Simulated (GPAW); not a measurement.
## BaO2 in GPAW: the effect of functional

Crystal: BaO2.

```
Ba O
1.0
    -1.90080    1.90080    3.38930
     1.90080   -1.90080    3.38930
     1.90080    1.90080   -3.38930
Ba O
1 2
Direct
  0.00000 0.00000 0.00000
  0.60930 0.60930 0.00000
  0.39070 0.39070 0.00000
```

Alike in all runs:

* Program: GPAW 26.7.0
* Task: dielectric tensor
* Cutoff: 550 eV
* Basis: pw
* k mesh: 8 × 8 × 8
* Occupations: fermi-dirac, width 0.001 eV
* Spin: no spin polarisation

Question: One run gave: dielectric constant 2.85 mean. Which functional did it use?
A. PBEsol
B. RPBE
C. GLLB-SC

Answer: C.

| functional | potentials or basis | dielectric constant (mean) |
| --- | --- | --- |
| RPBE | the program's PAW data sets (release 1.2.1) made for this functional | 3.36 |
| PBEsol | PAW data sets generated in the run's folder for this functional | 3.51 |
| GLLB-SC | the program's PAW data sets (release 1.2.1) made for this functional | 2.85 |

Caveats: the long-wavelength limit can be off by a per cent or two; a model potential gives levels but no total energy (some runs); response on these states lacks terms of the Hamiltonian (some runs).

Runs at the PBE level aren't shown here.

Time and hardware: 3 timed runs behind this (inputs of 3 atoms) needed 8.3 to 9 min of wall time each, on one thread of Intel Xeon at 2.5 GHz (Skylake/Cascade Lake). The hosts were shared with other jobs.
